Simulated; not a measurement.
## KPH₂O₄: O-17 NMR of the central transition

Cell: a Materials Project structure (computed, not necessarily an observed phase).

Space group Fdd2 (No. 43); a = 10.4796, b = 10.5057, c = 6.8829 Å.

| site | Wyckoff | site symmetry | x | y | z |
| --- | --- | --- | --- | --- | --- |
| K | 8a | ..2 | 0.5000 | 0.5000 | 0.7517 |
| H | 16b | 1 | 0.5642 | 0.7859 | 0.6204 |
| P | 8a | ..2 | 0.5000 | 0.5000 | 0.2345 |
| O9 | 16b | 1 | 0.2840 | 0.6334 | 0.8677 |
| O13 | 16b | 1 | 0.3651 | 0.2838 | 0.6222 |

One atom of each set is listed; the run and its k-mesh use a cell of 16 atoms with edges of 6.28, 6.27, 7.42 Å.

All values are calculated (DFT, r2SCAN, plane waves and PAW, scalar-relativistic, 500 eV cutoff, Γ-centred 4×4×4 k-points, Fermi–Dirac smearing 0.02 eV), not measured.

O-17 has I = 5/2 and Q = -25.58 mb (Pyykkö 2018); at 35.2 T its Larmor frequency is ν₀ = 203.3 MHz. Only the quadrupole interaction is simulated: positions count from each site's isotropic chemical shift, and J coupling is left out, as are shift anisotropy and dipolar coupling, which fast spinning averages.

The O sites: O9 (4 atoms; 1 P at 1.51 Å; also 1 H at 1.45 Å, 2 K at 2.78–2.82 Å); O13 (4 atoms; 1 H at 1.04 Å, 1 P at 1.57 Å, angle 112°; also 2 K at 2.82–2.90 Å).

Fitted components of the simulated spectrum:

```
component  |C_Q| (MHz)     η
        A         4.94  0.32
        B         6.46  0.77
```

(1) Which site most likely gives which component?

Answers

(1) By the calculation, A is O9, B is O13. At O9 V_zz points along its bond to P (within 8°). Like point charges on the first shell alone (each adding as 1/d³) would give the same order.

The largest force is 0.3 eV/Å, so the atoms aren't at the calculated equilibrium and relaxing them would move these values.

The run behind this (16 atoms in its input) took 73 s (wall time) on one thread of Intel Xeon Platinum 8259CL (Skylake/Cascade Lake), with a peak memory of 1.1 GiB. Launch command: `dft run input.yaml --threads 1 --pin off --max-ram 2560MiB --backend cpu --events-out ev --progress --plain --runs-dir out`. The host was shared, so the time is rough. The program was a development build.
